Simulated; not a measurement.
The system is PdRh.

```xyz
2
Lattice="1.3792 0.7963 4.4952 -1.3792 0.7963 4.4952 0.0000 -1.5926 4.4952" Properties=species:S:1:pos:R:3 pbc="T T T"
Pd    0.0000    0.0000    0.0000
Rh    0.0000    0.0000    6.7429
```

The cell comes from a database or a generator and needn't be the stable form of this composition.

A run of the program on this cell left the log below. Logs are shortened: lines on timing, memory, paths and dates and some standing lists are left out, and cuts for length are marked.

```text
Warning: RAYON_NUM_THREADS=1 ignored (pool sized by the plan → 1); use --threads N
LAPW: plane waves up to 8.347 Å⁻¹, error target 1.0e-3 eV per atom; Dirac's equation on spinors; Rh in spheres of 1.375 Å, 27 of its electrons in bands; Pd in spheres of 1.379 Å, 28 of its electrons in bands (how accurate: hamiltonian.pseudopotentials.lapw.basis_error, Limitations)
Engine: dft, x86_64-unknown-linux-gnu
Pseudopotentials: kind: all_electron
Pseudopotential: Pd, LAPW, valence charge 28, lapw/all_electron/dirac/gaussian/Pd, Dirac's equation, gaussian nucleus
Pseudopotential: Rh, LAPW, valence charge 27, lapw/all_electron/dirac/gaussian/Rh, Dirac's equation, gaussian nucleus
Functional definition: PBEsol
  exchange = pbesol_x
[... 54 lines left out ...]
  Basis errors (estimates in eV, not in F): energy 1.9e-4 per atom: plane waves 1.6e-4 (1.1e-4 summed), levels above the bands 6.1e-99, relativity 7.4e-8, radial functions 3.4e-5, core shells 1.6e-7; eigenvalues (radial functions only) 4.5e-6; not estimated: angular momenta, meshes, grids; target (lapw.basis_error) 1.0e-3; muffin-tin radii Rh 1.375 Å, Pd 1.379 Å
--- Forces (eV/Å), atoms counted from 1 ---
  atom   1  Pd    -0.00000000     0.00000000     0.00000000
  atom   2  Rh     0.00000000     0.00000000     0.00000000
  max |Σ_I F_I| component: 4.21e-30 eV/Å
--- Stress (GPa, compression-positive) ---
      -11.824307       0.000000       0.000000
        0.000000     -11.824307       0.000000
        0.000000       0.000000     -10.982607
  P = ⅓ Tr σ = -11.5437 GPa (-115.437 kbar)
--- Band table (eV; the first three rows and the last of 65) ---
  k-point 0: bands = ["-306.1665", "-306.1665", "-306.1245", "-306.1245", "-300.6330", "-300.6330", "-300.6123", "-300.6123", "-300.5756", "-300.5756", "-277.6968", "-277.6968", "-277.6526", "-277.6526", "-272.8037", "-272.8037", "-272.7540", "-272.7540", "-272.7482", "-272.7482", "-62.5246", "-62.5246", "-56.5614", "-56.5614", "-31.2992", "-31.2992", "-27.0840", "-27.0840", "-26.8349", "-26.8349", "-26.6724", "-26.6724", "-23.1205", "-23.1205", "-23.0306", "-23.0306", "14.3507", "14.3507", "16.2619", "16.2619", "18.5674", "18.5674", "18.7943", "18.7943", "18.9020", "18.9020", "18.9499", "18.9499", "19.1256", "19.1256", "20.6504", "20.6504", "20.6686", "20.6686", "21.9927", "21.9927", "22.1698", "22.1698", "22.5504", "22.5504", "29.3133", "29.3133", "37.4148", "37.4148", "38.1173", "38.1173"]
  k-point 1: bands = ["-306.1665", "-306.1665", "-306.1245", "-306.1245", "-300.6330", "-300.6330", "-300.6123", "-300.6123", "-300.5756", "-300.5756", "-277.6968", "-277.6968", "-277.6526", "-277.6526", "-272.8037", "-272.8037", "-272.7540", "-272.7540", "-272.7482", "-272.7482", "-62.5194", "-62.5194", "-56.5535", "-56.5535", "-31.3118", "-31.3118", "-27.0962", "-27.0962", "-26.8491", "-26.8491", "-26.7027", "-26.7027", "-23.1349", "-23.1349", "-23.0703", "-23.0703", "14.8653", "14.8653", "16.6420", "16.6420", "18.4417", "18.4417", "18.6566", "18.6566", "18.9729", "18.9729", "19.1564", "19.1564", "19.2867", "19.2867", "20.2455", "20.2455", "20.5910", "20.5910", "20.7616", "20.7616", "21.9337", "21.9337", "24.6549", "24.6549", "29.3885", "29.3885", "37.7051", "37.7051", "38.6574", "38.6574"]
  k-point 2: bands = ["-306.1665", "-306.1665", "-306.1245", "-306.1245", "-300.6330", "-300.6330", "-300.6123", "-300.6123", "-300.5756", "-300.5756", "-277.6968", "-277.6968", "-277.6526", "-277.6526", "-272.8037", "-272.8037", "-272.7540", "-272.7540", "-272.7482", "-272.7482", "-62.5069", "-62.5069", "-56.5344", "-56.5344", "-31.3429", "-31.3429", "-27.1290", "-27.1290", "-26.8899", "-26.8899", "-26.7658", "-26.7658", "-23.2193", "-23.2193", "-23.1131", "-23.1131", "16.1293", "16.1293", "17.3140", "17.3140", "18.0735", "18.0735", "18.1788", "18.1788", "18.9991", "18.9991", "19.3300", "19.3300", "19.6146", "19.6146", "19.9558", "19.9558", "20.4747", "20.4747", "21.2176", "21.2176", "21.5989", "21.5989", "26.7753", "26.7753", "30.1811", "30.1811", "34.8068", "34.8068", "37.8383", "37.8383"]
  k-point 64: bands = ["-306.1665", "-306.1665", "-306.1245", "-306.1245", "-300.6330", "-300.6330", "-300.6123", "-300.6123", "-300.5756", "-300.5756", "-277.6968", "-277.6968", "-277.6526", "-277.6526", "-272.8037", "-272.8037", "-272.7540", "-272.7540", "-272.7482", "-272.7482", "-62.5245", "-62.5245", "-56.5617", "-56.5617", "-31.2967", "-31.2967", "-27.0444", "-27.0444", "-26.8698", "-26.8698", "-26.6721", "-26.6721", "-23.1335", "-23.1335", "-23.0312", "-23.0312", "16.0430", "16.0430", "16.1027", "16.1027", "18.5807", "18.5807", "18.7926", "18.7926", "19.0357", "19.0357", "19.1895", "19.1895", "19.2982", "19.2982", "19.6300", "19.6300", "20.3014", "20.3014", "20.5103", "20.5103", "21.1865", "21.1865", "21.3699", "21.3699", "35.8941", "35.8941", "36.4276", "36.4276", "38.8313", "38.8313"]
```

**Question.** Write the input and the command behind it.

**Answer.** Band structure with PBEsol, spin-orbit coupling, no magnetisation. The files as run (others can give the same):

input.yaml
```yaml
crystal:
  lattice:
    - [1.3792149729, 0.7962901359, 4.4952460509]
    - [-1.3792149729, 0.7962901359, 4.4952460509]
    - [0.0, -1.5925802718, 4.4952460509]
  atoms:
    - { symbol: Pd, position: [0.0, 0.0, 0.0] }
    - { symbol: Rh, position: [0.5, 0.5, 0.5] }
kpoints:
  mp_grid: { grid: [8, 8, 8] }
  band_path:
    path: [[0.0, 0.0, 0.0], [0.5, 0.0, 0.0], [0.5, 0.187585838, -0.187585838]]
    npoints: 6
scf:
  occupations: { method: fermi_dirac, width: 0.05 }
hamiltonian:
  xc: pbesol
  pseudopotentials: { kind: all_electron, lapw: { basis_error: 0.001 } }
magnetization:
  noncollinear: true
  spin_orbit: true
output:
  forces: true
  stress: true
  eigenvalues: true
```

Potentials or basis: all-electron LAPW, relativistic spinors.
Command:
```console
$ dft run input.yaml --threads 1 --pin off --max-ram 3072MiB --backend cpu --events-out ev --progress --plain --runs-dir out
```

Caveat: the k mesh is thin for a metal, which can move the energy by tens of meV per atom.

The PBEsol band structure with spin-orbit coupling behind this (2 atoms in its input) took 9.4 min (wall time) on one thread of Intel Xeon at 2.5 GHz (Skylake/Cascade Lake), with a peak memory of 0.83 GiB. The host was shared, and the program was a development build.
